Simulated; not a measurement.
## Strain response of ReB2

Computed with DFT r2SCAN, scalar-relativistic, plane waves, PAW. (500 eV cutoff, 12×12×6 k-mesh, Gaussian smearing of 0.10 eV, no spin polarisation)

The relaxed crystal:

```
Re B
1.0
     2.90188    0.00000    0.00000
    -1.45094    2.51310    0.00000
     0.00000    0.00000    7.46424
Re B
2 4
Cartesian
  0.0000 1.6754 1.8661
  1.4509 0.8377 5.5982
  0.0000 1.6754 4.0897
  1.4509 0.8377 0.3576
  0.0000 1.6754 7.1066
  1.4509 0.8377 3.3745
```

Deformation: c alone is stretched, the rest of the cell is held and the atoms relax, all within the symmetry that the strain leaves. Energies are extrapolated to zero smearing.

Spin–orbit coupling is left out, which can shift energies with elements as heavy as these.

```tsv
strain (%)	ΔE (meV/atom)	a (Å)	b (Å)	c (Å)
-3.0	29.3	2.902	2.902	7.240
-2.0	12.7	2.902	2.902	7.315
-1.0	3.1	2.902	2.902	7.390
+0.0	0.0	2.902	2.902	7.464
+1.0	3.0	2.902	2.902	7.539
+2.0	11.7	2.902	2.902	7.614
+3.0	25.6	2.902	2.902	7.688
```

(1) What stiffness (1/V) d²E/dε² at zero strain does a cubic fit over all points give?

## Answers

(1) A cubic fit gives (1/V) d²E/dε² = 1077 GPa at zero strain (the elastic constant along c at held a and b).

Wall-clock times with 6 atoms in the input, where recorded: r2SCAN single point, 11 s on one thread of Intel Xeon Platinum 8259CL (Skylake/Cascade Lake); r2SCAN relaxation (6 runs), 67 to 74 s each on one thread of Arm Neoverse N1. The times give a sense of scale, and aren't a controlled comparison. The hosts were shared, and the program was a development build.
